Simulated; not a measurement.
Crystal: GdCoSi.

```
Gd Co Si
1.0
     3.88857    0.00000    0.00000
     0.00000    3.88857    0.00000
     0.00000    0.00000    7.02151
Gd Co Si
2 2 2
Direct
  0.50000 0.00000 0.67481
  0.00000 0.50000 0.32519
  0.50000 0.50000 0.00000
  0.00000 0.00000 0.00000
  0.50000 0.00000 0.17472
  0.00000 0.50000 0.82528
```

The cell comes from a database or a generator and needn't be the stable form of this composition.

```yaml
Program: an electronic-structure code
Task: single point
Functional: PBE
Potentials_or_basis: built-in PAW
Cutoff: "420 eV (not typed: the program's choice for these potentials)"
k_mesh: 7 × 7 × 4
Occupations: fermi-dirac, width 0.05 eV
Spin: collinear spin, ferromagnetic start
Starting_moments: "[7.0, 7.0, 2.0, 2.0, 0.0, 0.0] μB"
```

On this cell: pressure 1.5 GPa; largest force 0.376 eV/Å; net moment 14.66 μB per cell; site moments Gd +7.06; Co -0.07; Si -0.01 μB; band gap on the k mesh none (metal or under the smearing width).

The same run follows on a disturbed copy (atoms moved at random, drawn with an rms of 0.05 Å):

```
Gd Co Si
1.0
     3.88857    0.00000    0.00000
     0.00000    3.88857    0.00000
     0.00000    0.00000    7.02151
Gd Co Si
2 2 2
Direct
  0.48245 0.00812 0.68169
  0.00044 0.50673 0.32130
  0.49679 0.48043 0.00303
  0.01086 0.00383 0.01188
  0.48976 0.00812 0.17244
  0.00499 0.48954 0.82501
```

Problem. What does the disturbed cell give?

Solution. The energy (extrapolated to zero smearing) moves by +34.7 meV/atom; pressure 3.3 GPa; largest force 1.636 eV/Å; net moment 14.60 μB per cell; site moments Gd +7.02, +7.03; Co -0.06, -0.07; Si -0.01 μB; band gap on the k mesh none (metal or under the smearing width).

Forces on the atoms (eV/Å):
```
Gd   0.581 -0.462 -0.148
Gd  -0.176 -0.084  0.245
Co   0.388  1.331 -0.332
Co  -1.089 -0.597 -0.888
Si   0.884 -0.793  1.125
Si  -0.588  0.606 -0.001
```

Stress tensor (GPa, compression positive):
```
 4.12 -0.04  0.51
-0.04  3.04 -1.31
 0.51 -1.31  2.70
```

Caveats: spin-orbit coupling is left out, which moves the levels of the heavy elements; without U or exact exchange the f levels are misplaced, which can close gaps and shift moments and volumes.

Time and hardware: of two timed runs behind this (PBE single point; inputs of 6 atoms), the shorter took 30 s of wall time and the longer 2.9 min, on 2 threads of Arm Neoverse V1. Launch command: `dft run input.yaml --threads 2 --pin off --max-ram 5120MiB --backend cpu --events-out ev --progress --plain --runs-dir out`. The hosts were shared with other jobs. The program was a development build.
